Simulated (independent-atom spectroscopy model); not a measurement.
Photoelectron survey of SrZnPF

Material: SrZnPF, density 4.603 g/cm³ (from a cell in the Crystallography Open Database). Simulated without chemical shifts from Dirac-Slater cross sections, dipole angular factors and TPP-2M paths; analyser transmission is flat. The TPP-2M gap parameter is set to 0, which shortens the paths if the solid is an insulator. The tabulated P 2p energy lies about 5 eV above that of elemental phosphorus, near the values of phosphates. Listed are full shells bound by more than 14 eV, with kinetic energy above 150 eV and area above 1 % of the strongest (a doublet is listed only if both partners pass the cuts on binding and kinetic energy, and then whole if its stronger partner passes 1 %); Auger lines and the 2s levels of N, O and F are left out, and shallow levels are bands in real solids.

Conditions: photon energy 1253.6 eV, 90° between source and analyser.

| binding energy (eV) | assignment | relative intensity |
| --- | --- | --- |
| 16.2 | P 3s | 2.0 |
| 20.1 | Sr 4p3/2 | 8.5 |
| 21.6 | Sr 4p1/2 | 4.4 |
| 38.9 | Sr 4s | 4.9 |
| 88.6 | Zn 3p3/2 | 30.9 |
| 91.4 | Zn 3p1/2 | 15.9 |
| 134.2 | Sr 3d5/2 | 50.5 |
| 135.3 | P 2p3/2 | 13.5 |
| 136.0 | Sr 3d3/2 | 34.8 |
| 136.2 | P 2p1/2 | 6.9 |
| 139.8 | Zn 3s | 16.5 |
| 189.3 | P 2s | 19.2 |
| 270.0 | Sr 3p3/2 | 61.0 |
| 280.3 | Sr 3p1/2 | 30.8 |
| 358.7 | Sr 3s | 24.8 |
| 685.4 | F 1s | 48.5 |
| 1021.8 | Zn 2p3/2 | 100.0 |
| 1044.9 | Zn 2p1/2 | 48.0 |
